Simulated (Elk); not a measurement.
# Where the states of Ni lie

```xyz
2
Lattice="2.4480 0.0000 0.0000 -1.2240 2.1201 0.0000 0.0000 0.0000 4.0728" Properties=species:S:1:pos:R:3 pbc="T T T"
Ni    0.0000    1.4134    1.0182
Ni    1.2240    0.7067    3.0546
```

The conventional cell has a = 2.448 Å, b = 2.448 Å, c = 4.073 Å, α = 90.00°, β = 90.00°, γ = 120.00°. Ni (atom 1) is surrounded by 12 Ni at 2.45 to 2.48 Å.

Structure from Materials Project entry mp-10257 (possibly hypothetical), not relaxed further.

Runs of this kind can end on a higher state of the open shell or of the magnetic order, so this needn't be the ground state of the method.

All numbers below come from DFT, PBE, all-electron APW+lo, Dirac cores, scalar-relativistic bands in Elk 11.2.3 with local patches.

Sampling and basis: a Γ-centred 15×15×8 k mesh, Fermi–Dirac smearing of 0.0544 eV, R·Kmax = 8 on the mean sphere radius, lmax = 10, spin-polarised from start moments Ni1 up, Ni2 up, ending with a cell moment of 1.30 μB; no run of a second program bears this one out, and levels, gaps and moments can depend on Elk's basis and start.

States per eV and cell, averaged over 0.6 eV, from -9.6 to 6.4 eV, with energies (bin centres) from the Fermi level; empty bins are left out. The partial columns, the largest 4 alone, are parts inside the muffin-tin spheres by angular momentum, or the part between the spheres (interstitial), summed over atoms of an element and both spins.

```csv
E (eV),spin-up,spin-down,Ni d,interstitial,Ni p,Ni s
-9.4,0.01,0.01,0.00,0.01,0.00,0.01
-8.8,0.05,0.05,0.00,0.05,0.00,0.04
-8.2,0.07,0.07,0.00,0.07,0.01,0.06
-7.6,0.10,0.10,0.00,0.10,0.01,0.08
-7.1,0.12,0.12,0.01,0.12,0.02,0.09
-6.5,0.16,0.15,0.03,0.15,0.03,0.11
-5.9,0.22,0.19,0.06,0.19,0.04,0.13
-5.3,0.42,0.27,0.21,0.27,0.06,0.16
-4.8,0.99,0.55,0.81,0.44,0.08,0.20
-4.2,1.50,0.97,1.66,0.55,0.11,0.15
-3.6,1.90,1.36,2.51,0.56,0.13,0.06
-3.0,1.85,1.81,2.95,0.53,0.15,0.02
-2.4,2.89,1.62,3.84,0.48,0.15,0.02
-1.9,2.46,2.68,4.52,0.45,0.14,0.03
-1.3,2.15,2.47,4.21,0.29,0.09,0.02
-0.7,2.99,1.82,4.59,0.16,0.04,0.01
-0.1,0.56,2.90,3.28,0.11,0.04,0.02
0.5,0.34,1.29,1.42,0.11,0.06,0.03
1.0,0.31,0.39,0.45,0.13,0.09,0.04
1.6,0.28,0.34,0.34,0.14,0.10,0.04
2.2,0.24,0.29,0.26,0.14,0.10,0.03
2.8,0.23,0.25,0.21,0.14,0.10,0.03
3.3,0.23,0.24,0.19,0.14,0.11,0.03
3.9,0.22,0.24,0.17,0.14,0.11,0.03
4.5,0.18,0.20,0.13,0.12,0.10,0.02
5.1,0.16,0.18,0.11,0.12,0.09,0.02
5.7,0.10,0.13,0.07,0.08,0.06,0.02
6.2,0.09,0.08,0.06,0.06,0.03,0.03
```

Problem. Which of the resolved shells contributes most within 0.3 eV of the Fermi level?

Solution. Ni d, with 94 % of all states there; Ni p follows with 1 %.

Problem. Where is the centre of the filled Ni d states between -15 eV and the top of the filled states?

Solution. -2.08 eV from the Fermi level.

Run time: the Elk run behind this (2 atoms in its input) took 8.8 min on one thread of Arm Neoverse N1. Command: `OMP_NUM_THREADS=1 elk`. The host was shared with other jobs, which can slow a run.
